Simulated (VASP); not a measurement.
A calculation with VASP 6.6.1 of ScAg (ASE script, structure typed inline):

Contents of run.py:

```python
from ase import Atoms
from ase.calculators.vasp import Vasp
from ase.dft.bandgap import bandgap

atoms = Atoms(
    ['Ag', 'Sc'],
    cell=[[3.412, 0.0, 0.0], [0.0, 3.412, 0.0], [0.0, 0.0, 3.412]],
    scaled_positions=[[0.0, 0.0, 0.0], [0.5, 0.5, 0.5]],
    pbc=True,
)
calc = Vasp(
    directory='calc',
    xc='pbe',
    pp='PBE',
    setups='recommended',
    prec='Accurate',
    encut=520,
    ediff=1e-07,
    ismear=0,
    sigma=0.05,
    lreal=False,
    lasph=True,
    nelm=100,
    algo='Normal',
    isif=2,
    lwave=False,
    lcharg=False,
    kpts=[8, 8, 8],
    gamma=True,
    nbands=18,
)
atoms.calc = calc

print('energy (eV):', atoms.get_potential_energy())
print('free energy (eV):', atoms.get_potential_energy(force_consistent=True))
print('forces (eV/A):')
print(atoms.get_forces())
print('stress (eV/A^3, Voigt):', atoms.get_stress())
print('Fermi level (eV):', calc.get_fermi_level())
gap, top, bottom = bandgap(calc)
print('band gap (eV):', gap, 'from (spin, k, band)', top, 'to', bottom)
```

Potentials or basis: VASP PAW PBE potentials, release 64 (Ag, Sc_sv).

Run with:

```sh
$ python run.py
```

Problem. Write the same calculation in another form: native input, structure from a POSCAR.

Solution. As run:

INCAR

```
SYSTEM = ScAg
PREC = Accurate
ENCUT = 520
EDIFF = 1E-6
ISMEAR = 0
SIGMA = 0.05
LREAL = .False.
LASPH = .True.
NELM = 60
ALGO = Normal
ISIF = 2
LWAVE = .False.
LCHARG = .False.
GGA = PE
```

The input KPOINTS:

```
Automatic mesh
0
Gamma
  8 8 8
  0 0 0
```

Contents of POSCAR:

```
ScAg
1.0
    3.4120000000      0.0000000000      0.0000000000
    0.0000000000      3.4120000000      0.0000000000
    0.0000000000      0.0000000000      3.4120000000
Ag Sc
1 1
Cartesian
    0.0000000000      0.0000000000      0.0000000000
    1.7060000000      1.7060000000      1.7060000000
```

Potentials or basis: VASP PAW PBE potentials, release 64 (Ag, Sc_sv).

The run is started by

```bash
$ cat potpaw_PBE.64/Ag/POTCAR potpaw_PBE.64/Sc_sv/POTCAR > POTCAR
$ mpirun -np 1 vasp_std > vasp.out
```

Both were run:

|  | ASE script, structure typed inline | native input, structure from a POSCAR |
| --- | --- | --- |
| Pressure | 1.8 GPa | 1.8 GPa |
| Band gap on the k mesh | none (metal or under the smearing width) | none (metal or under the smearing width) |

Keys that steer only the numerical path or the files written may differ.

Timing: of two timed runs behind this (PBE single point; inputs of 2 atoms), the shorter needed 11 s of wall time and the longer 17 s, on one MPI rank of Intel Xeon 6975P-C (Granite Rapids). The hosts were shared with other jobs, which can slow a run.
